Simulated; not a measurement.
Runs of the program on NiPt. It takes space group P4/mmm (No. 123, tetragonal). The conventional cell has a = 2.710 Å, b = 2.710 Å, c = 3.578 Å, α = 90.00°, β = 90.00°, γ = 90.00°. Around Pt (site symmetry 4/mmm) lie 8 Ni at 2.62 Å and 4 Pt at 2.71 Å. Around Ni (site symmetry 4/mmm) lie 8 Pt at 2.62 Å and 4 Ni at 2.71 Å. The cell comes from a database or a generator and needn't be the stable form of this composition.

| cell | target pressure (GPa) | gap on the mesh (eV) | pressure (GPa) | moment (μB) |
| --- | --- | --- | --- | --- |
| relaxed | 0 | none | 0.0 | (b) |
| relaxed to 10 GPa | 10 | none | 10.0 | (a) |
| relaxed to 20 GPa | 20 | none | 20.0 | 1.24 |
| relaxed to 5 GPa | 5 | none | 5.0 | 1.33 |
| relaxed to 2 GPa | 2 | none | 2.0 | 1.35 |

Alike in all rows: task relaxation of cell and atoms; level r2SCAN; potentials or basis built-in PAW; spin collinear, ferromagnetic start; k mesh 10 × 10 × 8; cutoff (eV) 500; smearing fermi-dirac 0.05 eV.

Question: Fill in the values left out.

Answer: (a) 1.30; (b) 1.36.

Caveats: the magnetic or orbital state may not be the lowest; the plane-wave basis is chosen anew once the cell has moved, so the energies of steps on either side of that aren't comparable; the PAW data sets come from PBE, with cores solved anew for the run's functional, which leaves a small shift of forces and pressure.

A k mesh can miss the band edges, and the runs leave out spin-orbit coupling on Pt.

A gap of «none» marks a metal or a gap under the smearing width.

Timing: 5 timed runs behind this (r2SCAN cell relaxation; inputs of 2 atoms) took 32 to 54 s of wall time each (median 41 s), on 2 threads of Intel Xeon 6975P-C (Granite Rapids). Launch command: `dft run input.yaml --threads 2 --pin off --max-ram 5632MiB --backend cpu --events-out ev --progress --plain --runs-dir out`. The hosts were shared with other jobs. The program was a development build.
